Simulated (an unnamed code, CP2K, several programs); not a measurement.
MgAl2S4 (R-3m): methods side by side

A 7-atom cell of MgAl2S4 (R-3m) from a materials database, relaxed with r2SCAN+rVV10 in the unnamed code, was computed with several methods. The symmetry is R-3m (No. 166, trigonal); a = 3.685 Å, c = 36.638 Å in the conventional setting, 20.52 Å³ an atom. Mg is surrounded by 6 S at 2.53 Å; Al is surrounded by 4 S at 2.16–2.33 Å; S is surrounded by 3 Al at 2.33 Å; S is surrounded by 1 Al at 2.16 Å and 3 Mg at 2.53 Å. Calculated for a static, non-magnetic cell.

```
Mg Al S
1.0
     1.84258    1.06381   12.21260
    -1.84258    1.06381   12.21260
     0.00000   -2.12762   12.21260
Mg Al S
1 2 4
Direct
  0.00000 0.00000 0.00000
  0.23688 0.23688 0.23688
  0.76312 0.76312 0.76312
  0.12241 0.12241 0.12241
  0.87759 0.87759 0.87759
  0.29572 0.29572 0.29572
  0.70428 0.70428 0.70428
```

Gaps and times are for a single point on this cell; volume and bulk modulus come from each method's own relaxation or energy curve at fixed shape, which is too stiff where a cell has free coordinates or axes. Times are rough, from shared hosts (Arm Neoverse N1), and each method has its own mesh and cell size. A double dagger marks a value from a curve with shape and coordinates held. Gaps from k meshes are read at a limited set of points (mesh, symmetry points, PBE's band edges), so each method's own least gap may be somewhat smaller. Minimal bases can be far off for gaps. Curves at held shape can't give the bulk modulus of a layered or molecular crystal, so none is listed. d marks a direct gap, i an indirect one (no mark: not told apart), a dash a value that wasn't computed or didn't pass its checks.

```csv
method,kind,gap (eV),own volume (Å³/atom),bulk modulus (GPa),atoms computed,processor time
"light PBE (260 eV, its own mesh)",light plane-wave,2.06 i,21.18‡,–,7,3.9 s
PBE,semilocal,2.04 i,–,–,7,25 s
r2SCAN,semilocal,2.49 i,–,–,7,55 s
PBE/SZV (CP2K),small basis,1.60 d,–,–,7,–
PBE/DZVP (CP2K),small basis,1.99 i,–,–,7,–
```

Against r2SCAN (2.49 eV) the nearest gap at the points sampled is that of light PBE (260 eV, its own mesh) (-0.43 eV) and the farthest that of PBE/SZV (CP2K) (-0.89 eV). r2SCAN is only a yardstick of convenience: semilocal gaps usually lie below measured ones, which GLLB-SC and hybrids aim to mend.

Runs without a result: GLLB-SC (GPAW) (single point).
